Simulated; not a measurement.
## SrAl$_{2}$H$_{2}$ (P-3m1) under several functionals

Plane-wave DFT with scalar-relativistic PAW potentials. The same structure was relaxed (cell and atoms, symmetry kept) in separate runs at each level. No spin polarisation.

Problem. How do the levels PBE, PBE+D3(BJ), PBEsol, r2SCAN compare?

Solution.
```tsv
level	cutoff (eV)	k mesh	V (Å³/atom)	a (Å)	c (Å)	B0 (GPa)
PBE+D3(BJ)	420	9×9×8	15.950	4.497	4.553	–
PBEsol	420	12×12×8	15.987	4.504	4.550	39
PBE	420	12×12×8	16.783	4.536	4.710	38
r2SCAN	500	9×9×8	16.878	4.521	4.767	42
```

The usual order of volumes, PBEsol < PBE, holds here (15.987, 16.783 Å³/atom). As a rule PBEsol, built on the gradient expansion of slowly varying densities, lies between LDA and PBE; PBE's stronger gradient term for exchange weakens bonds. Adding D3 to PBE changes the volume by -5.0 %; the term is attractive, so it pulls cells in. In metals the pairwise form ignores screening by the conduction electrons, so it can pull in too far. r2SCAN lies 0.6 % over PBE in volume. B0 goes from 38.6 to 42.1 GPa as the volume grows by 5.6 %; on one curve with B' = 2.5 the volume alone, B ∝ V^(−B'), would give 33.6 GPa, and the rest of the difference is the functional's own stiffness.

Timing: 19 of the runs behind this (inputs of 5 atoms) needed 20 s to 2.4 min of wall time each (median 73 s), on one thread of various Intel Xeon processors (where recorded). Among them: PBEsol fixed-volume relaxation (4 runs), 20 to 23 s each; PBE cell relaxation, 2.4 min. Each time covers all that its run computed. Some hosts were shared with other jobs. The program was a development build.
